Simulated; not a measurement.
# Two inputs for WCl6

This input was run with an electronic-structure code:

```yaml
crystal:
  lattice:
    - [10.7357623872, 0.0, 0.0]
    - [-5.3678811936, 9.2974429563, 0.0]
    - [0.0, 0.0, 5.82133934]
  atoms:
    - { symbol: W, position: [0.6666666667, 0.3333333333, 0.52968203] }
    - { symbol: W, position: [0.3333333333, 0.6666666667, 0.47031797] }
    - { symbol: W, position: [0.0, 0.0, 0.0] }
    - { symbol: Cl, position: [0.23259625, 0.76740375, 0.69793071] }
    - { symbol: Cl, position: [0.23259625, 0.4651925, 0.69793071] }
    - { symbol: Cl, position: [0.5348075, 0.76740375, 0.69793071] }
    - { symbol: Cl, position: [0.10081209, 0.89918791, 0.22708732] }
    - { symbol: Cl, position: [0.10081209, 0.20162418, 0.22708732] }
    - { symbol: Cl, position: [0.79837582, 0.89918791, 0.22708732] }
    - { symbol: Cl, position: [0.20162418, 0.10081209, 0.77291268] }
    - { symbol: Cl, position: [0.89918791, 0.79837582, 0.77291268] }
    - { symbol: Cl, position: [0.89918791, 0.10081209, 0.77291268] }
    - { symbol: Cl, position: [0.43399395, 0.56600605, 0.24253527] }
    - { symbol: Cl, position: [0.43399395, 0.8679879, 0.24253527] }
    - { symbol: Cl, position: [0.1320121, 0.56600605, 0.24253527] }
    - { symbol: Cl, position: [0.8679879, 0.43399395, 0.75746473] }
    - { symbol: Cl, position: [0.56600605, 0.1320121, 0.75746473] }
    - { symbol: Cl, position: [0.56600605, 0.43399395, 0.75746473] }
    - { symbol: Cl, position: [0.76740375, 0.23259625, 0.30206929] }
    - { symbol: Cl, position: [0.76740375, 0.5348075, 0.30206929] }
    - { symbol: Cl, position: [0.4651925, 0.23259625, 0.30206929] }
kpoints:
  mp_grid: { grid: [3, 3, 5] }
scf:
  occupations: { method: fermi_dirac, width: 0.02 }
hamiltonian:
  xc: pbe
  pseudopotentials: { kind: paw }
output:
  forces: true
  stress: true
  populations: true
  efg:
    quadrupole_moments_barn: { Cl: -0.08112 }
    contact_densities: true
total_charge: -1
```

It converged. Of its output the block on the nuclei alone is shown, without the SCF iterations, energies, forces and stress (one atom of each set):

```
--- PAW observables at the nuclei: V_zz in 10²¹ V/m², potentials from the cell's mean, atoms counted from 1 ---
  atom   1  W  V_zz =    -3.514601   η = 0.0000   by run symmetry: allowed
            electrostatic potential = -14794.252090 V   contact ρ = 8822084.223004 e/Å³
  atom   3  W  V_zz =    -3.790484   η = 0.0000   by run symmetry: allowed
            electrostatic potential = -14794.221533 V   contact ρ = 8822085.864814 e/Å³
  atom   4  Cl V_zz =    +9.987765   η = 0.0199   by run symmetry: allowed   C_q = -19.5907 MHz
            electrostatic potential = -1772.861661 V   contact ρ = 24097.097619 e/Å³
  atom   7  Cl V_zz =    +9.956087   η = 0.0265   by run symmetry: allowed   C_q = -19.5286 MHz
            electrostatic potential = -1772.850127 V   contact ρ = 24097.147178 e/Å³
  atom  13  Cl V_zz =    +9.953086   η = 0.0113   by run symmetry: allowed   C_q = -19.5227 MHz
            electrostatic potential = -1772.857754 V   contact ρ = 24097.096711 e/Å³
```

Task: Can these gradients be trusted, and how do they compare with a run on standard settings?

Result: Only as results of these settings. Against the standard input the change is `total_charge`: not typed → -1. A site carries the number of its first atom; V_zz in 10²¹ V/m².

```
site  atom  V_zz standard  η standard  V_zz here  η here
  W1     1         -0.027        0.00      -3.51    0.00
  W3     3           0.34        0.00      -3.79    0.00
 Cl4     4           9.82        0.03       9.99    0.02
 Cl7     7           9.82        0.03       9.96    0.03
Cl13    13           9.80        0.03       9.95    0.01
```

The largest change of V_zz is on W3, from 0.34 to -3.79. Small gradients that grow severalfold: W1 (-0.027 to -3.51). In per cent, |V_zz| changes by +1 to +2 on Cl (all sites that start above 2). V_zz changes sign on W3 (same axis). The changed cell holds a charge of -1 on a uniform background, so it isn't the neutral crystal. It has an odd number of electrons and no spin polarisation, so the extra carrier is shared by both spins and spread out, where a real one carries spin and can localise. At these positions the changed run has forces up to 0.4 eV/Å, so its atoms aren't at their own equilibrium. The gap no longer holds the Fermi energy in the changed run, so its gradients also hang on the k-mesh and the smearing. SCF iterations: 8 and 11.

On the reference run: Without spin–orbit coupling the gradients at and beside W can be off by some per cent, at some sites by more.

Of two timed runs behind this (inputs of 21 atoms), the shorter took 16 s of wall time and the longer 21 s, on 4 threads of Arm Neoverse V2. Launch command: `dft run input.yaml --threads 4 --pin off --max-ram 8192MiB --backend cpu --events-out ev --progress --plain --runs-dir out`. The hosts were shared with other jobs. The program was a development build.
